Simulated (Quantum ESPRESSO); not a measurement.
**SnS: equation of state with LDA**

SnS:

```
Sn S
1.0
     2.07400   -5.74000    0.00000
     2.07400    5.74000    0.00000
     0.00000    0.00000    4.17700
Sn S
2 2
Direct
  0.12000 0.88000 0.75000
  0.88000 0.12000 0.25000
  0.34900 0.65100 0.75000
  0.65100 0.34900 0.25000
```

Measurements of this composition are mostly on another form, of space group No. 62.

```yaml
Program: Quantum ESPRESSO 7.5
Task: equation of state
Functional: LDA
Potentials_or_basis: GBRV 1.5 LDA
Cutoff: 925 eV
Density_cutoff: 7401 eV
k_mesh: 7 × 7 × 7
Occupations: fermi-dirac, width 0.05 eV
Spin: no spin polarisation
Form_of_the_LDA_correlation: PZ81
Mixing_beta: 0.5
Most_SCF_iterations: 120
SCF_threshold: 8e-10 Ry
```

```
Equilibrium volume                        : 22.44 Å³/atom (rough: see the caveat)
Bulk modulus at fixed shape and positions : 70 GPa (rough)
```

Energy against volume, from the lowest point:
```
volume (Å³/atom)  energy (meV/atom)
          23.371               0.00
          23.869               9.92
          24.366              23.28
          24.863              39.69
          25.360              58.79
          25.858              80.32
          26.355             103.97
```

All runs of the series together: 12 min on 2 threads of AMD EPYC 9R14 (Zen 4), with other jobs on the host.

Caveat: the minimum lies near or beyond the end of the volumes run; the cell was scaled at fixed shape and fractional positions, which overstates the stiffness of a crystal with free parameters, most of all of layers and chains; the cell was measured hot, at 905 K.
